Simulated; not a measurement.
**Structures of BAs: which is lowest?**

Plane-wave DFT with scalar-relativistic PAW potentials, cutoff 420 eV, Γ-centred meshes chosen by cell and gap, Gaussian smearing with energies taken to zero width. Every cell was relaxed (cell and atoms) in a run of its own, within the symmetry of its start. Functional: LDA.

Relaxed structures (starts from databases or built by putting these elements on another compound's sites):
A. F-43m, 2 atoms in the computed cell, a = 4.732 Å; sites (symmetry × multiplicity) B -43m × 4, As -43m × 4; start: database
B. P6_3mc, 4 atoms in the computed cell, a = 3.329 Å, c = 5.514 Å; sites (symmetry × multiplicity) B 3m. × 2, As 3m. × 2; start: database

Rank them by energy. Could pressure change the order?

```csv
structure,group,E − E(lowest) (meV/atom),V (Å³/atom),gap on mesh (eV)
A,F-43m,0.0,13.24,1.10
B,P6_3mc,7.4,13.23,1.05
```

A is lowest, 7 meV/atom under B. The two lowest differ in volume by under 3 %, too little for a first-order estimate of what pressure does to that pair (other pairs aren't weighed here); with rigid cells even 3 % in favour of the higher one would need about 3 GPa. Other structures may lie lower than all of these, and vibrations aren't counted.

Cost: of two timed runs behind this (LDA cell relaxation; inputs of 2 to 4 atoms), the shorter took 22 s of wall time and the longer 40 s, on one thread of AMD EPYC 7R43 (Zen 3) or Intel Xeon at 2.5 GHz (Skylake/Cascade Lake). The hosts were shared, and the program was a development build.
